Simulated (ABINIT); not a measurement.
CuO (Tenorite):

```
Cu O
1.0
     2.34185   -1.71130    0.00000
     2.34185    1.71130    0.00000
    -0.85003    0.00000    5.05787
Cu O
2 2
Cartesian
  0.7459 -0.8557 2.5289
  1.1709 0.8557 0.0000
  1.7043 0.2793 3.7934
  2.1293 -0.2793 1.2645
```

Program: ABINIT 10.8.3 (patched build). Alike in all runs: task single point; no spin polarisation; cell as given; cutoff (eV) 626; smearing fermi-dirac 0.05 eV. Hardware: 1 thread of Arm Neoverse V1, on a shared host.

Q: Order these runs on this cell by their wall time, lowest first.
A. level PBE; potentials or basis JTH PAW PBE v2.0; k mesh 4 × 4 × 2; mesh quality coarse
B. level LDA; potentials or basis JTH PAW LDA v2.0; k mesh 8 × 8 × 4; mesh quality not flagged
C. level PBE; potentials or basis JTH PAW PBE v2.0; k mesh 6 × 6 × 3; mesh quality coarse

A: A (31 s), C (68 s), B (160 s).

Caveats: some runs use coarse meshes; the run has no spin polarisation.
